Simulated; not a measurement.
Density of states of ZrCu (P2_1/m, a = 3.244 Å, b = 4.138 Å, c = 5.496 Å, α = 90.00°, β = 107.00°, γ = 90.00°), in states per eV and primitive cell, averaged over bins of 0.3 eV. The calculation used an electronic-structure code, DFT PBE, scalar-relativistic, plane waves, PAW.

Cutoff 420 eV; k points 14×10×8 on the computed 4-atom cell (Γ-centred); Gaussian smearing, width 0.10 eV; no spin polarisation.

The cell is relaxed at this level. The states (both spins) are summed by tetrahedra on a 21×15×12 mesh at the self-consistent density. Energies are bin centres; the table starts no lower than −8 eV and ends at 6 eV, or lower where the solved bands end.

It is a metal at this level.

```
E − E_F (eV) total Zr 4d Cu 3d Cu 4s Zr 5s
       -7.10   0.11   0.00   0.00   0.05   0.05
       -6.80   0.25   0.00   0.00   0.12   0.11
       -6.50   0.37   0.01   0.00   0.17   0.15
       -6.20   0.53   0.02   0.01   0.26   0.20
       -5.90   0.63   0.04   0.02   0.32   0.22
       -5.60   0.71   0.06   0.04   0.35   0.22
       -5.30   0.89   0.12   0.09   0.42   0.22
       -5.00   1.47   0.30   0.31   0.60   0.21
       -4.70   1.87   0.46   0.59   0.57   0.21
       -4.40   2.64   0.55   1.34   0.49   0.22
       -4.10   8.78   1.22   6.84   0.32   0.34
       -3.80  13.01   1.12  11.14   0.20   0.45
       -3.50  13.57   0.87  12.13   0.19   0.30
       -3.20  10.11   0.68   9.01   0.10   0.25
       -2.90  17.49   0.93  16.04   0.19   0.24
       -2.60   4.55   0.86   2.82   0.49   0.30
       -2.30   2.68   0.83   1.25   0.42   0.13
       -2.00   1.02   0.31   0.33   0.21   0.14
       -1.70   1.26   0.60   0.25   0.14   0.22
       -1.40   2.52   1.47   0.36   0.16   0.38
       -1.10   3.60   2.33   0.43   0.16   0.42
       -0.80   2.80   1.91   0.29   0.11   0.24
       -0.50   3.32   2.45   0.35   0.10   0.13
       -0.20   5.30   4.04   0.44   0.14   0.15
        0.10   3.25   2.45   0.28   0.09   0.11
        0.40   4.86   3.44   0.39   0.19   0.15
        0.70   4.14   3.06   0.29   0.11   0.11
        1.00   3.18   2.40   0.23   0.07   0.13
        1.30   2.34   1.94   0.14   0.04   0.06
        1.60   1.61   1.33   0.08   0.04   0.05
        1.90   2.17   1.87   0.11   0.04   0.05
        2.20   3.05   2.65   0.13   0.04   0.09
        2.50   3.43   3.01   0.13   0.03   0.10
        2.80   4.11   3.65   0.16   0.04   0.09
```

The columns after the total are the main Löwdin projections on the occupied valence shells of the potentials; 2 others are left out. The rest of the total lies in those, in shells that are empty in the free atom, which aren't projected, and between the atoms.

Whether ZrCu exists in this form wasn't checked.

Timing: 3 timed runs behind this needed 5.4 to 87 s of wall time each, on one thread (processor not recorded). Among them: PBE single point, 87 s. The program was a development build.
